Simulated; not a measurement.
Wanted: the native input for a run.

```yaml
Task: single point
Functional: PBE
Potentials_or_basis: built-in PAW
Cutoff: "420 eV (not typed: the program's choice for these potentials)"
k_mesh: 9 × 9 × 9
Occupations: fermi-dirac, width 0.05 eV
Spin: no spin polarisation
```

BaAs2Ru2:

```
CELL_PARAMETERS angstrom
-2.08560 2.08560 6.21246
2.08560 -2.08560 6.21246
2.08560 2.08560 -6.21246
ATOMIC_POSITIONS crystal
Ba 0.00000 0.00000 0.00000
Ru 0.25000 0.75000 0.50000
Ru 0.75000 0.25000 0.50000
As 0.34863 0.34863 0.00000
As 0.65137 0.65137 0.00000
```

The cell is a database's computed one.

The input as run:

input.yaml

```yaml
crystal:
  lattice:
    - [-2.0856048413, 2.0856048413, 6.2124597899]
    - [2.0856048413, -2.0856048413, 6.2124597899]
    - [2.0856048413, 2.0856048413, -6.2124597899]
  atoms:
    - { symbol: Ba, position: [0.0, 0.0, 0.0] }
    - { symbol: Ru, position: [0.25, 0.75, 0.5] }
    - { symbol: Ru, position: [0.75, 0.25, 0.5] }
    - { symbol: As, position: [0.34863274, 0.34863274, 0.0] }
    - { symbol: As, position: [0.65136726, 0.65136726, 0.0] }
hamiltonian:
  xc: pbe
  pseudopotentials: { kind: paw }
kpoints:
  mp_grid: { grid: [9, 9, 9] }
scf:
  occupations: { method: fermi_dirac, width: 0.05 }
output:
  forces: true
  stress: true
  eigenvalues: true
```

Potentials or basis: built-in PAW.

The run is started by

```bash
$ dft run input.yaml --threads 2 --pin off --max-ram 5120MiB --backend cpu --events-out ev --progress --plain --runs-dir out
```

It gave:

| Property | Result |
| --- | --- |
| Pressure | 1.6 GPa |
| Largest force | 0.396 eV/Å |
| Band gap on the k mesh | none (metal or under the smearing width) |

Run time: 12 s on 2 threads of Arm Neoverse V1, on a shared host, peak memory 0.57 GiB.
